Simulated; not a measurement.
## Structure search for MnPt

All numbers below come from DFT PBE, scalar-relativistic, plane waves, PAW. All cells share a 420 eV cutoff and Γ-centred k meshes spaced at most about 0.3 Å⁻¹ (about 0.25 or finer for metals, 2π included). Spin is collinear in cells that carry moments; the others ran without spin or lost their moments.

Energies over the elements count from the elements' standard structures at the same level, with no fitted energy shifts.

These are static total energies at zero pressure. Larger cells and other orderings weren't all tried, so the list isn't exhaustive. Spin–orbit coupling, which can matter for Pt, is left out. Another magnetic order may lie lower.

Invented guesses and database cells were relaxed alike, and ends that match in structure, energy and magnetic state were merged. ΔE counts from the first row. Coordination counts all near atoms (those within 1.25 times the shortest distance at each site). The ends were matched against large subsets of the Crystallography Open Database and the Materials Project, so a missing match doesn't prove that a structure is unreported.

```
#                                 reached from                                       type and space group  atoms  Å³/atom  coordination  ΔE (meV/atom)  gap on mesh (eV)           moments      in databases                                                checks
1                   a cell as deposited in COD  tetragonally distorted caesium chloride, P4/mmm (No. 123)      2     15.1  Mn 12, Pt 12              0              0.00  parallel, 3.9 μB               COD  no imaginary mode at Γ (other wave vectors untested)
2  AuCd (B19) type (Pmma), changed on relaxing  tetragonally distorted caesium chloride, P4/mmm (No. 123)      2     15.2  Mn 14, Pt 14             19              0.00  parallel, 3.9 μB  loose match only                                                     -
3                                  random cell                                           P4/mmm (No. 123)      6     20.5    Mn 4, Pt 4           1023              0.00   opposed, 3.9 μB          no match                                                     -
4                                  random cell                               zinc blende, F-43m (No. 216)      2     19.1    Mn 4, Pt 4           1230              0.00              none          no match                                                     -
5                           CdTe type (P6_3mc)                                 wurtzite, P6_3mc (No. 186)      4     19.2    Mn 4, Pt 4           1245              0.00              none          no match                                                     -
```

The lowest: Space group P4/mmm (No. 123), tetragonal, a = 2.937 Å, c = 3.509 Å. Mn is surrounded by 8 Pt at 2.72 Å and 4 Mn at 2.94 Å; Pt is surrounded by 8 Mn at 2.72 Å and 4 Pt at 2.94 Å. Its energy over the elements is −0.31 eV/atom. It is a structure that the Crystallography Open Database (COD) lists.

```yaml
crystal:
  lattice:
    - [2.93673, 0.00000, 0.00000]
    - [0.00000, 2.93673, 0.00000]
    - [0.00000, 0.00000, 3.50884]
  atoms:
    - { symbol: Mn, position: [0.00000, 0.00000, 0.00000] }
    - { symbol: Pt, position: [0.50000, 0.50000, 0.50000] }
```

The second: Space group P4/mmm (No. 123), tetragonal, a = 3.207 Å, c = 2.957 Å. Mn is surrounded by 8 Pt at 2.71 Å, 2 Mn at 2.96 Å and 4 Mn at 3.21 Å; Pt is surrounded by 8 Mn at 2.71 Å, 2 Pt at 2.96 Å and 4 Pt at 3.21 Å. Counting all near atoms, the first has Mn 12, Pt 12 and the second has Mn 14, Pt 14. Shaken at random and relaxed again, row 1 came back. Cells without such a test can be saddle points. Some types were kept out of the candidates beforehand, so the set may lack a known form.
